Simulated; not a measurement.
InAs: the effect of target pressure

InAs:

```
CELL_PARAMETERS angstrom
0.00000 3.01800 3.01800
3.01800 0.00000 3.01800
3.01800 3.01800 0.00000
ATOMIC_POSITIONS crystal
In 0.00000 0.00000 0.00000
As 0.75000 0.75000 0.75000
```

Alike in all runs:

| Item | Value |
| --- | --- |
| Program | unnamed code |
| Task | relaxation of cell and atoms |
| Functional | PBEsol |
| Potentials or basis | all-electron LAPW, scalar-relativistic |
| Basis error allowed | 0.001 eV/atom |
| k mesh | 8 × 8 × 8 |
| Occupations | fermi-dirac, width 0.05 eV |
| Spin | no spin polarisation |

Each run relaxes the cell or the atoms first.

```csv
target pressure,relaxed volume (Å³/atom)
0 GPa,28.22
5 GPa,?
10 GPa,24.71
20 GPa,22.71
30 GPa,21.31
```

**Question.** What does the run with target pressure 5 GPa give?

**Answer.** Relaxed volume 26.16 Å³/atom.

Worked out: In Murnaghan's law V^(-B') rises as a straight line in P. The other rows fit best with B' = 4.1, V0 = 28.22 Å³/atom and B0 = 57 GPa, which gives 26.18 Å³/atom at 5 GPa, against the run's 26.16.

Caveats: the volume moved by over 15 % (some runs).

Cost: 5 timed runs behind this (PBEsol cell relaxation; inputs of 2 atoms) needed 89 s to 2.3 min of wall time each (median 1.9 min), on one thread of Intel Xeon at 2.5 GHz (Skylake/Cascade Lake). The hosts were shared, and the program was a development build.
